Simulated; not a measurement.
**How much do the gradients of KLu3F10 depend on the method?**

Cell: a Materials Project structure (computed, not necessarily an observed phase), atoms as given.

Space group Fm-3m (No. 225); a = 11.2098 Å.

| site | Wyckoff | site symmetry | x | y | z |
| --- | --- | --- | --- | --- | --- |
| K | 8c | -43m | 0.2500 | 0.2500 | 0.2500 |
| Lu | 24e | 4m.m | 0.2404 | 0.5000 | 0.5000 |
| F9 | 48i | m.m2 | 0.5000 | 0.6655 | 0.6655 |
| F21 | 32f | .3m | 0.1119 | 0.1119 | 0.1119 |

One atom of each set is listed; the run and its k-mesh use a cell of 28 atoms with edges of 7.93, 7.93, 7.93 Å.

First run. Computed with an electronic-structure code: DFT, PBE, plane waves and PAW, scalar-relativistic, 420 eV cutoff, Γ-centred 4×4×4 k-points, Fermi–Dirac smearing 0.02 eV.

| site | V_zz (10²¹ V/m²) | η |
| --- | --- | --- |
| Lu | 9.28 | 0.00 |
| F9 | 5.87 | 0.31 |
| F21 | -2.60 | 0.00 |

Second run. The same atoms and settings, except that the functional is r2SCAN and the cutoff is 500 eV.

Question: Given the first result, estimate the second.

Answer: 

```
site   V_zz     η  change of V_zz
  Lu   9.74  0.00           +0.46
  F9   5.61  0.33           -0.26
 F21  -2.48  0.00           +0.12
```

The largest change of V_zz is on Lu, from 9.28 to 9.74. In per cent, |V_zz| changes by +5 on Lu, -5 on F (all sites that start above 0.5). Sites without a gradient aren't listed.

Without spin–orbit coupling the gradients at and beside Lu can be off by some per cent, at some sites by more.
For the first run: At this cell the PBE pressure is 9 GPa, so with PBE the cell would grow if it were relaxed. The entry's cell may itself be off. The largest force is 0.3 eV/Å, so the atoms aren't at the calculated equilibrium and relaxing them would move these values.
For the second run: At this cell the principal stresses reach 5 GPa in size with r2SCAN, which can matter for small gradients.

Cost: of two timed runs behind this (inputs of 28 atoms), the shorter took 73 s of wall time and the longer 1.9 min, on one thread of Arm Neoverse V1. Launch command: `dft run input.yaml --threads 1 --pin off --max-ram 2560MiB --backend cpu --events-out ev --progress --plain --runs-dir out`. The hosts were shared with other jobs. The program was a development build.
